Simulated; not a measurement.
**Is this NbC stable against decomposition?**

Theory: DFT PBE, scalar-relativistic, plane waves, PAW. Settings: cutoff 420 eV, Γ-centred meshes spaced at most about 0.3 Å⁻¹, and about 0.25 Å⁻¹ or finer for metals (2π included), Gaussian smearing. No spin polarisation.

Formation energies are uncorrected and refer to the elements' standard structures at the same level.

Temperature and zero-point effects are left out. The k mesh leaves some 4 meV/atom of noise in the energy of each metallic cell. The reference form of C is held partly by dispersion forces, which this level lacks.

The competitors are the elements and 4 reference phases of this chemical system (from databases or known types: Nb2C, Nb4C3, Nb6C5, NbC), relaxed at the same level; other known phases may be missing.

The candidate was reached from: random cell.

```cif
data_structure
_symmetry_space_group_name_H-M 'Fm-3m'
_symmetry_Int_Tables_number 225
_cell_length_a 4.4851
_cell_length_b 4.4851
_cell_length_c 4.4851
_cell_angle_alpha 90.000
_cell_angle_beta 90.000
_cell_angle_gamma 90.000
_cell_volume 90.22
loop_
_atom_site_label
_atom_site_type_symbol
_atom_site_symmetry_multiplicity
_atom_site_Wyckoff_symbol
_atom_site_fract_x
_atom_site_fract_y
_atom_site_fract_z
_atom_site_occupancy
Nb1 Nb 4 a 0.00000 0.00000 0.00000 1
C1 C 4 b 0.50000 0.00000 0.00000 1
```

The lowest competing mixture at this composition:

| phase | space group | source | share of atoms | ΔE_f (eV/atom) |
| --- | --- | --- | --- | --- |
| C | - | element | 0.0833 | -0.0002 |
| Nb6C5 | C2/m (No. 12) | Materials Project | 0.9167 | -0.619 |

The lowest database cell of C (-0.0002) lies slightly below the reference, hence the non-zero entry.

Problem. What are the hull's energy here, the candidate's formation energy and its margin?

Solution. The hull lies at -0.567 eV/atom, the weighted sum of the last column. The candidate has -0.544 eV/atom, which is 23 meV/atom above it (24 meV/atom from unrounded values). The same end was reached from a cell as deposited in COD. Such a margin is small enough for a metastable phase. Checks: no imaginary mode at Γ (other wave vectors untested). It has the rock salt type.
